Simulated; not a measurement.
**TmSb: band structure with PBEsol**

TmSb:

```
Tm Sb
1.0
     0.00000    3.05270    3.05270
     3.05270    0.00000    3.05270
     3.05270    3.05270    0.00000
Tm Sb
1 1
Direct
  0.50000 0.50000 0.50000
  0.00000 0.00000 0.00000
```

* Program: an electronic-structure code
* Task: band structure
* Functional: PBEsol
* Potentials or basis: built-in PAW
* Cutoff: 420 eV (not typed: the program's choice for these potentials)
* k mesh: 8 × 8 × 8
* Occupations: fermi-dirac, width 0.05 eV
* Spin: collinear spin, ferromagnetic start
* Starting moments: [2.0, 0.0] μB
* Path: [["G", "X", "W", "K", "G", "L", "U", "W", "L", "K"], ["U", "X"]]
* Points for each segment of the path: 14

The pressure is 0.5 GPa and the band gap on the k mesh is none (metal or under the smearing width). The net moment is 1.51 μB per cell. The absolute moment is 1.51 μB per cell. The site moments are Tm +1.46; Sb +0.02 μB.

Levels at the corners of the path, in eV from the Fermi level:
Spin up:
| point | band 17 | band 18 | band 19 | band 20 | band 21 | band 22 | band 23 | band 24 |
| --- | --- | --- | --- | --- | --- | --- | --- | --- |
| Γ | -1.18 | 1.57 | 1.57 | 1.59 | 2.34 | 2.34 | 2.34 | 3.20 |
| X | -1.21 | -1.21 | 0.03 | 0.06 | 0.49 | 3.06 | 4.26 | 5.56 |
| W | -1.21 | -1.19 | -1.19 | -1.06 | 3.68 | 3.68 | 3.73 | 5.56 |
| K | -1.21 | -1.21 | -1.18 | -0.47 | 2.00 | 4.58 | 4.94 | 5.39 |
| Γ | -1.18 | 1.57 | 1.57 | 1.59 | 2.34 | 2.34 | 2.34 | 3.20 |
| L | -1.20 | -1.18 | -1.02 | -1.01 | 4.17 | 4.53 | 4.65 | 4.65 |
| U | -1.21 | -1.20 | -1.17 | -0.49 | 2.01 | 4.58 | 4.94 | 5.39 |
| W | -1.21 | -1.19 | -1.19 | -1.06 | 3.68 | 3.68 | 3.73 | 5.56 |
| L | -1.20 | -1.18 | -1.02 | -1.01 | 4.17 | 4.53 | 4.65 | 4.65 |
| K | -1.21 | -1.21 | -1.18 | -0.47 | 2.00 | 4.58 | 4.94 | 5.39 |
| U | -1.21 | -1.20 | -1.17 | -0.49 | 2.01 | 4.58 | 4.94 | 5.39 |
| X | -1.21 | -1.21 | 0.03 | 0.06 | 0.49 | 3.06 | 4.26 | 5.56 |
Spin down:
```csv
point,band 15,band 16,band 17,band 18,band 19,band 20,band 21,band 22,band 23,band 24
Γ,-0.17,-0.17,-0.10,1.73,1.76,1.76,2.43,2.44,2.44,3.32
X,-0.40,-0.26,-0.04,-0.02,0.33,0.44,0.56,3.16,4.40,5.72
W,-0.41,-0.40,-0.33,-0.03,-0.01,0.00,3.78,3.79,3.84,5.73
K,-0.41,-0.40,-0.15,-0.04,-0.02,0.03,2.10,4.70,5.08,5.53
Γ,-0.17,-0.17,-0.10,1.73,1.76,1.76,2.43,2.44,2.44,3.32
L,-0.43,-0.39,-0.38,-0.06,-0.02,0.00,4.25,4.65,4.79,4.79
U,-0.40,-0.40,-0.29,-0.03,-0.01,0.11,2.10,4.70,5.09,5.53
W,-0.41,-0.40,-0.33,-0.03,-0.01,0.00,3.78,3.79,3.84,5.73
L,-0.43,-0.39,-0.38,-0.06,-0.02,0.00,4.25,4.65,4.79,4.79
K,-0.41,-0.40,-0.15,-0.04,-0.02,0.03,2.10,4.70,5.08,5.53
U,-0.40,-0.40,-0.29,-0.03,-0.01,0.11,2.10,4.70,5.09,5.53
X,-0.40,-0.26,-0.04,-0.02,0.33,0.44,0.56,3.16,4.40,5.72
```

Run time: 38 s on 2 threads of Arm Neoverse V1 (shared host), peak memory 0.46 GiB.

Caveat: the magnetic or orbital state may not be the lowest; spin-orbit coupling is left out, which moves the levels of the heavy elements; without U or exact exchange the f levels are misplaced, which can close gaps and shift moments and volumes; the PAW data sets come from PBE, with cores solved anew for the run's functional, which leaves a small shift of forces and pressure. The state reached can hang on the start; a lower one may exist.
